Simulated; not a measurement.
A plane-wave DFT run (scalar-relativistic PAW potentials unless the input names others): input and command.

```yaml
crystal:
  lattice:
    - [0.0, 2.202, 2.202]
    - [2.202, 0.0, 2.202]
    - [2.202, 2.202, 0.0]
  atoms:
    - { symbol: Li, position: [0.0, 0.0, 0.0] }
basis:
  ecutwfc: 420
kpoints:
  mp_grid: { grid: [1, 1, 1] }
hamiltonian:
  xc: pbesol
scf:
  occupations: { method: gaussian, width: 0.15 }
  max_iter: 60
output:
  forces: true
  eigenvalues: true
  stress: true
```

```bash
dft run input.yaml --threads 1 --pin off --max-ram 1228MiB --backend cpu --events-out ev --progress --plain --runs-dir out
```

Abridged log:
```
Basis set: ecut = 420 eV, 411 PW (Γ), exchange–correlation on 48×48×48 points (8 copies of the dense FFT grid, shifted against one another)
Bands: 6, of which v1, the nominal top of the filled ones, is band 2 counted from 1 (1 counted from 0)
Symmetry: 48 space group operations
k-points: 1
SCF iter   1: F=—  HF=-205.245518 eV  |F-HF|=—  |Δ(HF+E_count)|=         —  Δρ=2.78e-3  dr2=1.42e-3  ethr=1.77e-3  ⟨swp⟩=4.0  Hψ=42  notcnv=0
SCF iter   2: F=—  HF=-205.245870 eV  |F-HF|=—  |Δ(HF+E_count)|=   3.53e-4  Δρ=1.41e-3  dr2=3.46e-4  ethr=4.73e-5  ⟨swp⟩=1.0  Hψ=14  notcnv=0
SCF iter   3: F=—  HF=-205.245987 eV  |F-HF|=—  |Δ(HF+E_count)|=   1.17e-4  Δρ=2.91e-5  dr2=6.92e-8  ethr=1.15e-5  ⟨swp⟩=1.0  Hψ=6  notcnv=0
SCF iter   4: F=—  HF=-205.245982 eV  |F-HF|=—  |Δ(HF+E_count)|=   5.13e-6  Δρ=1.84e-6  dr2=7.77e-10  ethr=2.31e-9  ⟨swp⟩=2.0  Hψ=8  notcnv=0
SCF iter   5: F=-205.245982 eV  HF=-205.245982 eV  |F-HF|=4.77e-12  |Δ(HF+E_count)|=  1.41e-10  Δρ=3.50e-7  dr2=1.67e-11  ethr=2.59e-11  ⟨swp⟩=2.0  Hψ=7  notcnv=0
SCF iter   6: F=-205.245982 eV  HF=-205.245982 eV  |F-HF|=0.00e0  |Δ(HF+E_count)|=  6.14e-12  Δρ=2.69e-9  dr2=1.49e-15  ethr=1.00e-12  ⟨swp⟩=1.0  Hψ=15  notcnv=0
SCF 1 converged in 6 iterations: F = -205.245982 eV  dr2 = 1.49e-15
SCF converged after 6 iterations
Free energy (F): -205.245982 eV
Harris-Foulkes:  -205.245982 eV  (|F-HF|=0.00e0)
Internal energy: -205.161354 eV  (E = F + TS)
E sigma→0 (E₀):  -205.203668 eV
Entropy (-TS):   -0.084628 eV (-84.628 meV/atom)
Fermi energy:    -2.643688 eV
--- Forces (eV/Å), atoms counted from 1 ---
  atom   1  Li     0.00000000     0.00000000     0.00000000
--- Stress (GPa, compression-positive) ---
       -7.819099       0.000000       0.000000
        0.000000      -7.819099       0.000000
        0.000000       0.000000      -7.819099
  P = ⅓ Tr σ = -7.8191 GPa (-78.191 kbar)
```

Q: Find the fault.

A: The fault is one k-point for a small cell (kpoints.mp_grid.grid: [18, 18, 18] → [1, 1, 1], the first being the value of the sound run). Setting it back cures it. The run converged all the same, with an energy at zero smearing 2.2 eV/atom below the reference's, pressure -7.82 GPa, largest force 0.000 eV/Å, no gap on the mesh, so convergence alone doesn't show that an input is right. A reference run from the same start on usual settings converged with pressure -0.71 GPa, largest force 0.000 eV/Å, no gap on the mesh.

Timing: of two timed runs behind this, the shorter needed 0.33 s of wall time and the longer 2.2 s, on one thread of Arm Neoverse V1 (where recorded). Among them: PBEsol single point, 2.2 s. Some hosts were shared with other jobs. The program was a development build.
